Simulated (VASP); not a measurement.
The system is BaLiF3.

```
Ba F Li
1.0
     3.98858    0.00000    0.00000
     0.00000    3.98858    0.00000
     0.00000    0.00000    3.98858
Ba F Li
1 3 1
Cartesian
  0.0000 0.0000 0.0000
  1.9943 0.0000 1.9943
  1.9943 1.9943 0.0000
  0.0000 1.9943 1.9943
  1.9943 1.9943 1.9943
```

The cell comes from a database or a generator and needn't be the stable form of this composition.

- Program: VASP 6.6.1
- Task: relaxation of cell and atoms
- Functional: LDA
- Potentials or basis: VASP PAW LDA potentials, release 64 (Ba_sv, F, Li_sv)
- Cutoff: 600 eV
- k mesh: 6 × 6 × 6
- Occupations: gaussian, width 0.02 eV
- Spin: no spin polarisation

At the start: pressure -5.2 GPa; volume 12.69 Å³/atom.

Task: Where does the relaxation end?

Result: Over 3 steps the energy falls by 14.0 meV/atom and the volume is 11.88 Å³/atom (-6.4 %); space group Pm-3m (No. 221, to 0.05 Å).

The path:
```csv
step,energy change (eV),largest force (eV/Å),pressure (GPa),volume (Å³)
1,0.0000,0.0000,-5.22,63.45
2,-0.0697,0.0000,-0.50,59.73
3,-0.0702,0.0000,-0.01,59.42
```

Final structure:
```yaml
crystal:
  lattice:
    - [3.90212, 0.00000, 0.00000]
    - [0.00000, 3.90212, 0.00000]
    - [0.00000, 0.00000, 3.90212]
  atoms:
    - { symbol: Ba, position: [0.00000, 0.00000, 0.00000] }
    - { symbol: F, position: [0.50000, 0.00000, 0.50000] }
    - { symbol: F, position: [0.50000, 0.50000, 0.00000] }
    - { symbol: F, position: [0.00000, 0.50000, 0.50000] }
    - { symbol: Li, position: [0.50000, 0.50000, 0.50000] }
```

Caveat: the cutoff is under 1.25 times the usual one of these potentials, so pressure, stress and relaxed cells hold a basis-set (Pulay) error.

Timing: the LDA cell relaxation behind this (5 atoms in its input) took 22 s (wall time) on 2 MPI ranks of Intel Xeon Platinum 8488C (Sapphire Rapids). The command was `mpirun -np 2 vasp_std > vasp.out`. The host was shared, so the time is rough.
